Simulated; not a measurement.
## How far is PAW off for CdTe?

```
Cd Te
1.0
     0.00000    3.06656    3.06656
     3.06656    0.00000    3.06656
     3.06656    3.06656    0.00000
Cd Te
1 1
Cartesian
  0.0849 0.0849 0.0000
  3.0666 3.0666 3.0666
```

Atom numbers follow the list: Cd1, Te2.

The cell is the one relaxed in the Materials Project (mp-2388), not relaxed further here; entries there can be hypothetical. The listed cell was then made from it by scaling, straining or moving an atom.

Spin–orbit coupling is left out, though it moves levels of the heavy atoms by tenths of an eV or more.

All numbers are computed: DFT, r2SCAN, PAW with the program's default frozen-core files, scalar-relativistic; DFT, r2SCAN, all-electron PAW with datasets made for the crystal, scalar-relativistic; DFT, r2SCAN, all-electron LAPW, scalar-relativistic.

For PAW: a Γ-centred 10×10×10 k mesh, Fermi–Dirac smearing of 0.03 eV, cutoff 500 eV, no spin polarisation; the PAW files were made with PBE, and the program remakes their frozen cores for this functional. The crystal-made all-electron datasets (AE datasets) take a cutoff of 240 eV at this cell. LAPW targets a basis error of 1 meV/atom. The runs share mesh, smearing and spin set-up. Plane-wave (PAW) pressures include the program's estimate of the Pulay term.

Stress and pressure are positive in compression.

The change that made this cell: atom 1 (Cd) moved by (0.0849, 0.0849, 0.0000) Å.

No spin–orbit coupling: at heavy atoms the gradients can be off by tens of per cent for that reason.

In a metal, gradients converge slowly with the k mesh: the values move by tens of per cent from one mesh to another, at times in sign, so only the comparison on one mesh counts.

```json
{"quantity": "pressure (GPa)", "PAW": "-1.03", "AE datasets": "-1.03", "LAPW": "-1.03"}
{"quantity": "stress xx (GPa)", "PAW": "-0.90", "AE datasets": "-0.89", "LAPW": "-0.89"}
{"quantity": "stress zz (GPa)", "PAW": "-1.31", "AE datasets": "-1.30", "LAPW": "-1.30"}
{"quantity": "force on Cd1, x (eV/Å)", "PAW": "-0.072", "AE datasets": "-0.071", "LAPW": "-0.072"}
{"quantity": "force on Te2, x (eV/Å)", "PAW": "0.072", "AE datasets": "0.071", "LAPW": "0.072"}
{"quantity": "field gradient Vzz at Cd1 (10²¹ V/m²)", "PAW": "-0.57", "AE datasets": "-0.58", "LAPW": "–"}
```

PAW's pressure differs from the LAPW value by about 0.01 GPa or less.

Cost: 3 timed runs behind this (inputs of 2 atoms) took 59 to 75 s of wall time each, on one thread of Arm Neoverse V2. Launch command: `dft run input.yaml --threads 1 --pin off --max-ram 2048MiB --backend cpu --events-out ev --progress --plain --runs-dir out`. The hosts were shared, so the times are rough. The program was a development build.
